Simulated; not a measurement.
## ZrAs: the relaxed cell by functional

The starting cell is an entry of the Crystallography Open Database (1963):

```
Zr As
1.0
     3.80400    0.00000    0.00000
    -1.90200    3.29436    0.00000
     0.00000    0.00000   12.86700
Zr As
4 4
Direct
  0.33333 0.66667 0.11700
  0.66667 0.33333 0.61700
  0.33333 0.66667 0.38300
  0.66667 0.33333 0.88300
  0.00000 0.00000 0.00000
  0.00000 0.00000 0.50000
  0.66667 0.33333 0.25000
  0.33333 0.66667 0.75000
```

Atoms and cell were relaxed at zero pressure with plane-wave PAW DFT (one set of PAW datasets, made under PBE, for all functionals; 420 eV, r2SCAN 500 eV; 10×10×3 Γ-centred mesh, fermi-dirac occupations of width 0.100 eV; no spin polarisation, no spin-orbit coupling, no dispersion correction), keeping the symmetry (P6_3/mmc, No. 194).

Task: What cells and energies do LDA, PBEsol, PBE, r2SCAN give?

Result: The relaxed conventional cells:

```
functional  a (Å)   c (Å)  volume (Å³/atom)  formation energy (eV/atom)
       LDA  3.758  12.732             19.46                      -1.256
    PBEsol  3.783  12.825             19.87                      -1.224
       PBE  3.832  12.946             20.58                      -1.169
    r2SCAN  3.832  12.890             20.49                      -1.338
 the entry  3.804  12.867             20.16                           –
```

LDA gives the smallest volume and PBE the largest, 5.8 % more, the usual order, since LDA overbinds and PBE's gradient terms loosen the lattice. Against the entry's volume: LDA -3.4 %, PBEsol -1.4 %, PBE +2.1 %, r2SCAN +1.7 %. No verdict is drawn from this: the entry is old or was flagged in a check, so the entry may be off as well as the functionals. The formation energies span 0.17 eV an atom, lowest under r2SCAN.

Caveats: each relaxation keeps the start's symmetry, so a distorted cell may lie lower; computed cells are at 0 K with fixed nuclei, while the entry holds thermal expansion, often some tenths of a per cent in volume and more in soft crystals; formation energies are at zero smearing against the elements' usual phases under the same functional, gases as free molecules, uncorrected.

Timing: 5 timed runs behind this (inputs of 8 atoms) took 44 to 79 s of wall time each (median 45 s), on 2 threads of Intel Xeon Platinum 8488C (Sapphire Rapids). Launch command: `dft run input.yaml --threads 2 --pin off --max-ram 5632MiB --backend cpu --events-out ev --progress --plain --runs-dir out`. The hosts were shared with other jobs. The program was a development build.
